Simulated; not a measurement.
What holds solid CClF3 together

Theory: DFT PBE+D3(BJ), scalar-relativistic, plane waves, PAW.

Plane waves to 420 eV, a k mesh through Γ of 4×4×4 on the computed 10-atom cell and Gaussian smearing (0.02 eV); no spin polarisation.

```cif
data_structure
_symmetry_space_group_name_H-M 'P 1'
_symmetry_Int_Tables_number 1
_cell_length_a 6.1714
_cell_length_b 6.1714
_cell_length_c 4.9025
_cell_angle_alpha 90.000
_cell_angle_beta 90.000
_cell_angle_gamma 105.620
_cell_volume 179.82
loop_
_atom_site_label
_atom_site_type_symbol
_atom_site_fract_x
_atom_site_fract_y
_atom_site_fract_z
_atom_site_occupancy
C1 C 0.31022 0.68978 0.99901 1
C2 C 0.68978 0.31022 0.49901 1
Cl1 Cl 0.13615 0.86385 0.90627 1
Cl2 Cl 0.86385 0.13615 0.40627 1
F1 F 0.32322 0.67678 0.27107 1
F2 F 0.67678 0.32322 0.77107 1
F3 F 0.51819 0.77358 0.89908 1
F4 F 0.48181 0.22642 0.39908 1
F5 F 0.22642 0.48181 0.89908 1
F6 F 0.77358 0.51819 0.39908 1
```

The relaxed cell holds 2 CClF3 at 89.9 Å³ each. Per molecule the crystal lies 0.2084 eV below the molecule frozen in its crystal shape, and that shape lies 0.0000 eV above the relaxed free molecule.

Task: Put the lattice energy together, estimate the enthalpy of sublimation and the cohesive energy density, and say what binds the crystal.

Result: E_latt = −0.2084 + 0.0000 = -0.2084 eV = -20.1 kJ/mol: the molecule pays 0.0 % of its binding as strain. For rigid molecules with classical lattice modes the gas has 3 RT of translation and rotation plus RT of pV, the crystal 6 RT in its lattice modes, so ΔH_sub ≈ −E_latt − 2RT = 20.1 − 5.0 = 15.1 kJ/mol at 298 K (a solid that melts lower is measured colder, with a smaller RT term). The cohesive energy density is −E_latt per molar volume, 20.1 kJ/mol / 54.1 cm³/mol = 371 MPa, and its root, 19 MPa^½, is the solid's counterpart of a solubility parameter (the liquid's is smaller). The D3 term adds -0.198 eV between molecules, 95 % of the binding at this geometry: the functional alone binds little or not at all here. The share depends on the functional that the correction is paired with. The Kohn–Sham gap is 6.96 eV in the free molecule, 6.97 eV in the molecule frozen in its crystal shape and 6.48 eV on the crystal's mesh. From the frozen molecule to the crystal it shows a narrowing, by band width and the neighbours' field; the polarisation that lowers true ionisation gaps in solids isn't in these levels.

Quantum lattice modes, thermal expansion and changes of the internal vibrations are left out, each worth up to a few kJ/mol.

Cost: 3 runs of about 0.61 core-minutes in all, on Intel Xeon Platinum 8488C (Sapphire Rapids) (shared hosts).